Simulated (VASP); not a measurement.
# InP (P6_3mc) in VASP: a series of runs

The runs below take InP through single point, relaxation of the atoms, with PBE, RPBE+D3.

All numbers are computed with VASP 6.6.1; they aren't measurements. Logs are shortened: lines on timing, memory, paths and dates and some standing lists are left out, and cuts for length are marked.

## Step 1: The crystal as given

Symmetry: P6_3mc, No. 186, hexagonal system. The conventional cell has a = 4.168 Å, b = 4.168 Å, c = 6.840 Å, α = 90.00°, β = 90.00°, γ = 120.00°. Around In (site symmetry 3m) lie 4 P at 2.55 to 2.56 Å. P (site symmetry 3m) is surrounded by 4 In at 2.55 to 2.56 Å.

Measurements of this composition are mostly on another form, of space group No. 216.

## Step 2: Single point, PBE

Contents of INCAR:

```
PREC = Accurate ; ENCUT = 550
EDIFF = 1E-6 ; ISMEAR = 0
SIGMA = 0.02 ; LREAL = False
LASPH = True ; NELM = 60
ALGO = Normal ; ISIF = 2
LWAVE = False ; LCHARG = False
GGA = PE ; NBANDS = 26
```

Contents of KPOINTS:

```
regular mesh
0
Gamma
  7 7 4
```

Contents of POSCAR:

```
InP
1.0
    4.1681106533      0.0000000000      0.0000000000
   -2.0840553266      3.6096897115      0.0000000000
    0.0000000000      0.0000000000      6.8399900700
In P
2 2
Direct
    0.3333333333      0.6666666667      0.0001962500
    0.6666666667      0.3333333333      0.5001962500
    0.3333333333      0.6666666667      0.3748047500
    0.6666666667      0.3333333333      0.8748047500
```

Potentials or basis: VASP PAW PBE potentials, release 64 (In_d_GW, P_GW).

On the command line:

```
> cat potpaw_PBE.64/In_d_GW/POTCAR potpaw_PBE.64/P_GW/POTCAR > POTCAR
> mpirun -np 1 vasp_std > vasp.out
```

OUTCAR:

```text
PREC = Accurate
   ENCUT = 550
   EDIFF = 1E-6
   ISMEAR = 0
   LREAL = False
   LASPH = True
   NELM = 60
   ISIF = 2
   GGA = PE

 ion  position               nearest neighbor table
   1  0.333  0.667  0.000-   4 2.55   4 2.55   4 2.55   3 2.56
   2  0.667  0.333  0.500-   3 2.55   3 2.55   3 2.55   4 2.56
   3  0.333  0.667  0.375-   2 2.55   2 2.55   2 2.55   1 2.56
   4  0.667  0.333  0.875-   1 2.55   1 2.55   1 2.55   2 2.56

  LATTYP: Found a hexagonal cell.
 ALAT       =     4.1681106533
 C/A-ratio  =     1.6410289071

  Lattice vectors:

 A1 = (   4.1681106533,   0.0000000000,   0.0000000000)
 A2 = (  -2.0840553266,   3.6096897115,   0.0000000000)
 A3 = (   0.0000000000,   0.0000000000,   6.8399900700)

Analysis of symmetry for initial positions (statically):
=====================================================================
 Subroutine PRICEL returns:
 Original cell was already a primitive cell.

 Routine SETGRP: Setting up the symmetry group for a
 hexagonal supercell.

 Subroutine GETGRP returns: Found 12 space group operations
 (whereof  6 operations were pure point group operations)
 out of a pool of 24 trial point group operations.

The static configuration has the point symmetry C_3v.
 The point group associated with its full space group is C_6v.

Analysis of symmetry for dynamics (positions and initial velocities):
=====================================================================
 Subroutine PRICEL returns:
 Original cell was already a primitive cell.

 Routine SETGRP: Setting up the symmetry group for a
 hexagonal supercell.

 Subroutine GETGRP returns: Found 12 space group operations
 (whereof  6 operations were pure point group operations)
 out of a pool of 24 trial point group operations.

The dynamic configuration has the point symmetry C_3v.
 The point group associated with its full space group is C_6v.

 Subroutine INISYM returns: Found 12 space group operations
 (whereof  6 operations are pure point group operations),
 and found     1 'primitive' translations

----------------------------------------------------------------------------------------

                                     Primitive cell

  volume of cell :     102.9117

  direct lattice vectors                    reciprocal lattice vectors
     4.168110653  0.000000000  0.000000000     0.239916855  0.138516061  0.000000000
    -2.084055327  3.609689712  0.000000000     0.000000000  0.277032122  0.000000000
     0.000000000  0.000000000  6.839990070     0.000000000  0.000000000  0.146199043

  length of vectors
     4.168110653  4.168110653  6.839990070     0.277032122  0.277032122  0.146199043

  position of ions in fractional coordinates (direct lattice)
     0.333333333  0.666666667  0.000196250
     0.666666667  0.333333333  0.500196250
     0.333333333  0.666666667  0.374804750
     0.666666667  0.333333333  0.874804750

  ion indices of the primitive-cell ions
   primitive index   ion index
                 1           1
                 2           2
                 3           3
                 4           4

----------------------------------------------------------------------------------------

 KPOINTS: regular mesh

Automatic generation of k-mesh.
 Grid dimensions read from file:
 generate k-points for:    7    7    4

 Generating k-lattice:

  Cartesian coordinates                     Fractional coordinates (reciprocal lattice)
     0.034273836  0.019788009  0.000000000     0.142857143  0.000000000  0.000000000
     0.000000000  0.039576017  0.000000000     0.000000000  0.142857143  0.000000000
     0.000000000  0.000000000  0.036549761     0.000000000  0.000000000  0.250000000

  Length of vectors
     0.039576017  0.039576017  0.036549761

  Shift w.r.t. Gamma in fractional coordinates (k-lattice)
     0.000000000  0.000000000  0.000000000

 Subroutine IBZKPT returns following result:
 ===========================================

 Found     24 irreducible k-points:

 Following reciprocal coordinates:
            Coordinates               Weight
  0.000000  0.000000  0.000000      1.000000
  0.142857  0.000000  0.000000      6.000000
  0.285714 -0.000000  0.000000      6.000000
  0.428571  0.000000  0.000000      6.000000
  0.142857  0.142857  0.000000      6.000000
  0.285714  0.142857  0.000000     12.000000
[... 16 lines left out ...]
  0.428571  0.142857  0.500000      6.000000
  0.285714  0.285714  0.500000      6.000000
   k-points           NKPTS =     24   k-points in BZ     NKDIM =     24   number of bands    NBANDS=     26
   number of dos      NEDOS =    301   number of ions     NIONS =      4
   total plane-waves  NPLWV =  55296
   dimension x,y,z NGX =    32 NGY =   32 NGZ =   54
   dimension x,y,z NGXF=    64 NGYF=   64 NGZF=  108
   ions per type =               2   2
   NGX,Y,Z   is equivalent  to a cutoff of  12.76, 12.76, 13.12 a.u.
   NGXF,Y,Z  is equivalent  to a cutoff of  25.53, 25.53, 26.25 a.u.
 SYSTEM =  unknown system
   PREC   = accura    normal or accurate (medium, high low for compatibility)
   ISTART =      0    job   : 0-new  1-cont  2-samecut
   ICHARG =      2    charge: 1-file 2-atom 10-const
   ISPIN  =      1    spin polarized calculation?
   LNONCOLLINEAR =      F non collinear calculations
   LSORBIT =      F    spin-orbit coupling
   LASPH  =      T    aspherical Exc in radial PAW
   ENCUT  =  550.0 eV  40.42 Ry    6.36 a.u.   7.97  7.97 13.08*2*pi/ulx,y,z
   NELM   =     60;   NELMIN=  2; NELMDL= -5     # of ELM steps
   EDIFF  = 0.1E-05   stopping-criterion for ELM
   LREAL  =      F    real-space projection
   EDIFFG = 0.1E-04   stopping-criterion for IOM
   NSW    =      0    number of steps for IOM
   IBRION =     -1    ionic relax: 0-MD 1-quasi-New 2-CG
   NFREE  =      0    steps in history (QN), initial steepest desc. (CG)
   ISIF   =      2    stress and relaxation
   ISYM   =      2    0-nonsym 1-usesym 2-fastsym
   POTIM  = 0.5000    time-step for ionic-motion
   TEBEG  =    0.0;   TEEND  =   0.0 temperature during run
   PSTRESS=    0.0 pullay stress
   NELECT =      36.0000    total number of electrons
   NUPDOWN=      -1.0000    fix difference up-down
   EMIN   =  10.00;   EMAX   =-10.00  energy-range for DOS
   EFERMI =   0.00;   METHOD = LEGACY
   ISMEAR =     0;   SIGMA  =   0.02  broadening in eV -4-tet -1-fermi 0-gaus
   EFERMI_NEDOS =   21; number of points for ismear=-14 and -15
   IALGO  =     38    algorithm
   IMIX   =      4    mixing-type and parameters
     AMIX     =   0.40;   BMIX     =  1.00
     AMIX_MAG =   1.60;   BMIX_MAG =  1.00
  volume/ion in A,a.u.               =      25.73       173.62
  Fermi-wavevector in a.u.,A,eV,Ry     =   1.153509  2.179815 18.103666  1.330582
  Thomas-Fermi vector in A             =   2.290152
   LORBIT       =      0    0 simple, 1 ext, 2 COOP (PROOUT), +10 PAW based schemes
   GGA     = PE    functional components
   LHFCALC =     F    Hartree Fock is set to
   AEXX    =    0.0000 exact exchange contribution
   IVDW    =     0    specifies the selected vdW correction
   LEPSILON=     F    determine dielectric tensor
   LRPA    =     F    only Hartree local field effects (RPA)
 non-spin polarized calculation
 Gauss-broadening in eV      SIGMA  =   0.02
  energy-cutoff  :      550.00
  volume of cell :      102.91
 maximum number of plane-waves:      3038
 NGX is ok and might be reduce to    32
   NGX = 15   NGY = 15   NGZ = 27

 number of electron      36.0000001 magnetization

 Free energy of the ion-electron system (eV)
  ---------------------------------------------------
  ext. energy  EPLUGINS =         0.00000000
  ---------------------------------------------------
  free energy    TOTEN  =       -16.78886464 eV

  energy without entropy =      -16.78886464  energy(sigma->0) =      -16.78886464

 E-fermi :   3.8705     XC(G=0):  -9.2091

 val. band max:        3.7477847541   @ k =   0.0000   0.0000   0.0000
 cond. band min:       4.3983394564   @ k =   0.0000   0.0000   0.0000
 fundamental gap:      0.6505547024
 Fermi energy:         3.8705329301

 k-point     1 :       0.0000    0.0000    0.0000
  band No.  band energies     occupation
      1     -10.5663      2.00000
      2     -10.4559      2.00000
      3     -10.4497      2.00000
      4     -10.4497      2.00000
      5     -10.4287      2.00000
      6     -10.4287      2.00000
[... 18 lines left out ...]
     25       9.1878      0.00000
     26      11.4584      0.00000

 k-point     2 :       0.1429    0.0000    0.0000
  band No.  band energies     occupation
      1     -10.5766      2.00000
      2     -10.4741      2.00000
      3     -10.4468      2.00000
      4     -10.4407      2.00000
      5     -10.4176      2.00000
      6     -10.4171      2.00000
[... 18 lines left out ...]
     25       9.7960      0.00000
     26      10.3920      0.00000

 k-point     3 :       0.2857   -0.0000    0.0000
  band No.  band energies     occupation
      1     -10.6002      2.00000
      2     -10.5245      2.00000
      3     -10.4307      2.00000
      4     -10.4248      2.00000
      5     -10.3923      2.00000
      6     -10.3914      2.00000
[... 18 lines left out ...]
     25      10.5911      0.00000
     26      11.0302      0.00000

 k-point     4 :       0.4286    0.0000    0.0000
  band No.  band energies     occupation
      1     -10.6183      2.00000
      2     -10.5637      2.00000
      3     -10.4195      2.00000
      4     -10.4171      2.00000
      5     -10.3743      2.00000
      6     -10.3702      2.00000
[... 18 lines left out ...]
     25      10.9920      0.00000
     26      12.4240      0.00000
[... 496 lines left out ...]
      1     -10.5791      2.00000
      2     -10.5791      2.00000
      3     -10.4076      2.00000
      4     -10.4076      2.00000
      5     -10.3965      2.00000
      6     -10.3965      2.00000
[... 18 lines left out ...]
     25      10.2331      0.00000
     26      10.2345      0.00000

 k-point    23 :       0.4286    0.1429    0.5000
  band No.  band energies     occupation
      1     -10.5909      2.00000
      2     -10.5909      2.00000
      3     -10.4011      2.00000
      4     -10.4011      2.00000
      5     -10.3935      2.00000
      6     -10.3935      2.00000
[... 18 lines left out ...]
     25      11.3445      0.00000
     26      11.4393      0.00000

 k-point    24 :       0.2857    0.2857    0.5000
  band No.  band energies     occupation
      1     -10.5868      2.00000
      2     -10.5868      2.00000
      3     -10.4002      2.00000
      4     -10.4002      2.00000
      5     -10.3934      2.00000
      6     -10.3934      2.00000
[... 18 lines left out ...]
     25      10.4960      0.00000
     26      10.5014      0.00000

------------------------ aborting loop because EDIFF is reached ----------------------------------------

  FORCE on cell =-STRESS in cart. coord.  units (eV):
  Direction    XX          YY          ZZ          XY          YZ          ZX
  --------------------------------------------------------------------------------------
  -------------------------------------------------------------------------------------
  Total        1.0711223      1.0711223      1.0665047      0.0000000      0.0000000      0.0000000
  in kB       16.6757381     16.6757381     16.6038486      0.0000000      0.0000000      0.0000000
  external PRESSURE =      16.6517749 kB  Pullay stress =       0.0000000 kB

 VOLUME and BASIS-vectors are now :
 -----------------------------------------------------------------------------
  energy-cutoff  :      550.00
  volume of cell :      102.91
      direct lattice vectors                 reciprocal lattice vectors
     4.168110653  0.000000000  0.000000000     0.239916855  0.138516061  0.000000000
    -2.084055327  3.609689712  0.000000000     0.000000000  0.277032122  0.000000000
     0.000000000  0.000000000  6.839990070     0.000000000  0.000000000  0.146199043

 POSITION                                       TOTAL-FORCE (eV/Angst)
 -----------------------------------------------------------------------------------
     -0.00000      2.40646      0.00134         0.000000     -0.000000      0.000739
      2.08406      1.20323      3.42134         0.000000      0.000000      0.000739
     -0.00000      2.40646      2.56366        -0.000000     -0.000000     -0.000739
      2.08406      1.20323      5.98366        -0.000000      0.000000     -0.000739
 -----------------------------------------------------------------------------------
    total drift:                               -0.000000      0.000000     -0.000467

  FREE ENERGIE OF THE ION-ELECTRON SYSTEM (eV)
  ---------------------------------------------------
  free  energy   TOTEN  =       -16.7888646373 eV

  energy  without entropy=      -16.7888646373  energy(sigma->0) =      -16.78886464
```

Run time: 80 s. Hardware: 1 thread of Intel Xeon Platinum 8375C at 2.90GHz (Ice Lake), shared host; peak memory 0.27 GiB.

Results:

```yaml
Free_energy: -16.7889 eV
Pressure: 1.7 GPa
Band_gap_on_the_k_mesh: 0.65 eV, direct
```

Caveat: spin-orbit coupling is left out, which moves the levels of the heavy elements.

## Step 3: Single point, PBE

Contents of run.py:

```python
from ase.calculators.vasp import Vasp
from ase.dft.bandgap import bandgap
from ase.io import read

atoms = read('InP.xyz')
calc = Vasp(
    directory='calc',
    xc='pbe',
    pp='PBE',
    setups='gw',
    prec='Accurate',
    encut=550,
    ediff=1e-06,
    ismear=0,
    sigma=0.02,
    lreal=False,
    lasph=True,
    nelm=60,
    algo='Normal',
    isif=2,
    lwave=False,
    lcharg=False,
    kpts=[7, 7, 4],
    gamma=True,
)
atoms.calc = calc

print('energy (eV):', atoms.get_potential_energy())
print('free energy (eV):', atoms.get_potential_energy(force_consistent=True))
print('forces (eV/A):')
print(atoms.get_forces())
print('stress (eV/A^3, Voigt):', atoms.get_stress())
print('Fermi level (eV):', calc.get_fermi_level())
gap, top, bottom = bandgap(calc)
print('band gap (eV):', gap, 'from (spin, k, band)', top, 'to', bottom)
```

Contents of InP.xyz:

```xyz
4
Lattice="4.1681106533 0.0000000000 0.0000000000 -2.0840553266 3.6096897115 0.0000000000 0.0000000000 0.0000000000 6.8399900700" Properties=species:S:1:pos:R:3 pbc="T T T"
In    -0.0000000002      2.4064598078      0.0013423481
In     2.0840553269      1.2032299037      3.4213373831
P     -0.0000000002      2.4064598078      2.5636607682
P      2.0840553269      1.2032299037      5.9836558032
```

Potentials or basis: VASP PAW PBE potentials, release 64 (In_d_GW, P_GW).

On the command line:

```
> python run.py
```

It took 82 s on 1 thread of Intel Xeon Platinum 8375C at 2.90GHz (Ice Lake), shared host; peak memory 0.27 GiB.

It converged, with:

* Free energy: -16.7889 eV
* Pressure: 1.7 GPa
* Band gap on the k mesh: 0.65 eV, direct

Levels at points of the mesh, in eV from the valence-band top:
```csv
k point,band 15,band 16,band 17,band 18,band 19,band 20,band 21,band 22
"(0.00, 0.00, 0.00)",-1.00,-0.10,0.00,0.00,0.65,1.20,3.96,3.98
"(0.00, 0.00, 0.50)",-0.55,-0.55,-0.55,-0.55,1.76,1.76,4.54,4.55
```

Caveat: spin-orbit coupling is left out, which moves the levels of the heavy elements. PBE gaps usually lie below the measured ones, often by a third to a half.

## Step 4: Relaxation of the atoms, RPBE+D3 (volume scaled by 1.25)

Contents of INCAR:

```
SYSTEM = InP
  PREC = Accurate
  ENCUT = 550
  EDIFF = 1E-6
  ISMEAR = -1
  SIGMA = 0.1
  LREAL = .False.
  LASPH = .True.
  NELM = 80
  ALGO = Normal
  ISIF = 2
  LWAVE = .False.
  LCHARG = .False.
  GGA = RP
  IVDW = 11
  IBRION = 2
  NSW = 40
  EDIFFG = -0.005
```

Contents of KPOINTS:

```
Automatic mesh
0
Gamma
  7 7 4
  0 0 0
```

Contents of POSCAR:

```
InP
1.0
    4.4899610917      0.0000000000      0.0000000000
   -2.2449805458      3.8884203674      0.0000000000
    0.0000000000      0.0000000000      7.3681559431
In P
2 2
Selective dynamics
Direct
    0.3333333333      0.6666666667      0.0001962500  F F F
    0.6666666667      0.3333333333      0.5001962500  T T T
    0.3333333333      0.6666666667      0.3748047500  T T T
    0.6666666667      0.3333333333      0.8748047500  T T T
```

On the command line:

```
> cat potpaw_PBE.64/In_d_GW/POTCAR potpaw_PBE.64/P_GW/POTCAR > POTCAR
> mpirun -np 1 vasp_std > vasp.out
```

It took 6.7 min on 1 thread of Intel Xeon Platinum 8375C at 2.90GHz (Ice Lake), shared host; peak memory 0.33 GiB.

It converged, with:

- Free energy: -15.9743 eV
- Energy gained by relaxing: 0.1 meV/atom
- Ionic steps: 10
- Pressure after relaxing: -7.3 GPa
- Band gap on the k mesh: none (metal or under the smearing width)
- Dispersion energy per atom: -0.229 eV

Stress tensor (GPa, compression positive):
```
-7.23  0.00  0.00
 0.00 -7.23  0.00
 0.00  0.00 -7.39
```

The path:
```tsv
step	energy change (eV)	largest force (eV/Å)	pressure (GPa)
1	0.0000	0.0366	-7.29
2	-0.0001	0.0306	-7.29
3	-0.0003	0.0238	-7.29
4	-0.0003	0.0227	-7.28
5	-0.0003	0.0207	-7.29
6	-0.0003	0.0205	-7.29
7	-0.0003	0.0153	-7.28
8	-0.0003	0.0053	-7.28
9	-0.0003	0.0115	-7.29
10	-0.0003	0.0041	-7.28
```

Final structure:
```xyz
4
Lattice="4.4900 0.0000 0.0000 -2.2450 3.8884 0.0000 0.0000 0.0000 7.3682" Properties=species:S:1:pos:R:3 pbc="T T T"
In    0.0000    2.5923    0.0014
In    2.2450    1.2961    3.6851
P     0.0000    2.5923    2.7701
P     2.2450    1.2961    6.4547
```

Levels at points of the mesh, in eV from the Fermi level:
| k point | band 14 | band 15 | band 16 | band 17 | band 18 | band 19 | band 20 | band 21 | band 22 |
| --- | --- | --- | --- | --- | --- | --- | --- | --- | --- |
| (0.00, 0.00, 0.00) | -0.90 | -0.90 | -0.65 | -0.23 | -0.20 | -0.20 | 0.64 | 3.77 | 3.77 |
| (0.00, 0.00, 0.50) | -3.27 | -0.58 | -0.58 | -0.58 | -0.58 | 1.02 | 1.02 | 4.27 | 4.27 |

Caveat: the PAW data sets were made with another functional, which shifts forces and pressure a little; pairwise dispersion overbinds metals, which lowers pressure and volume.
